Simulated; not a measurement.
**HgTe: convergence with cutoff**

Input of the first run (cutoff 80 eV); the others differ in this setting and in those tied to it:

Contents of input.yaml:

```yaml
crystal:
  lattice:
    - [0.0, 3.18, 3.18]
    - [3.18, 0.0, 3.18]
    - [3.18, 3.18, 0.0]
  atoms:
    - { symbol: Hg, position: [-0.024289, -0.003443, 0.001641] }
    - { symbol: Te, position: [0.499128, 0.509993, 0.487014] }
kpoints:
  mp_grid: { grid: [4, 4, 4] }
scf:
  occupations: { method: fermi_dirac, width: 0.05 }
hamiltonian:
  xc: pbe
  pseudopotentials: { kind: all_electron, lapw: { basis_error: 0.001 } }
output:
  forces: true
  stress: true
  eigenvalues: true
basis:
  ecutwfc: 80
```

Potentials or basis: all-electron LAPW, scalar-relativistic.

Command:

```sh
$ dft run input.yaml --threads 1 --pin off --max-ram 3072MiB --backend cpu --events-out ev --progress --plain --runs-dir out
```

The cell isn't the ideal one: atoms moved at random, drawn with an rms of 0.1 Å.

Hardware: 1 thread of Arm Neoverse V1 (shared host).

Problem. The values tried are 80 eV, 110 eV, 140 eV, 180 eV, 230 eV, 290 eV, 360 eV, 450 eV, 560 eV, loosest first. From which on does the energy stay within 1 meV/atom of the tightest run that finished?

Solution. From 180 eV on.

| cutoff | energy less the tightest run, at zero smearing (meV/atom) | pressure (GPa) | largest force (eV/Å) | SCF cycles | CPU time (s) | peak memory (GiB) |
| --- | --- | --- | --- | --- | --- | --- |
| 80 eV | 156.04 | -1.23 | 0.021 | 8 | 14 | 0.27 |
| 110 eV | 29.21 | -2.30 | 0.016 | 8 | 17 | 0.28 |
| 140 eV | 6.43 | -2.50 | 0.015 | 8 | 19 | 0.29 |
| 180 eV | 0.96 | -2.54 | 0.015 | 8 | 24 | 0.3 |
| 230 eV | 0.10 | -2.55 | 0.015 | 8 | 29 | 0.34 |
| 290 eV | 0.01 | -2.55 | 0.015 | 8 | 43 | 0.38 |
| 360 eV | 0.00 | -2.55 | 0.015 | 8 | 61 | 0.47 |
| 450 eV | 0.00 | -2.55 | 0.015 | 8 | 95 | 0.59 |
| 560 eV | 0.00 | -2.55 | 0.015 | 8 | 140 | 0.78 |

Against the tightest run, the pressure stays within 0.1 GPa from 140 eV on; the largest force stays within 0.005 eV/Å from 110 eV on. The tightest run that finished is the yardstick and may itself not be fully converged.

Caveat, for the tightest run too: the k mesh is coarse (spacing up to 0.43 Å⁻¹), so the values aren't converged; the k mesh is thin for a metal, which can move the energy by tens of meV per atom. The run has no spin-orbit coupling, so splittings on Hg, Te are missing.
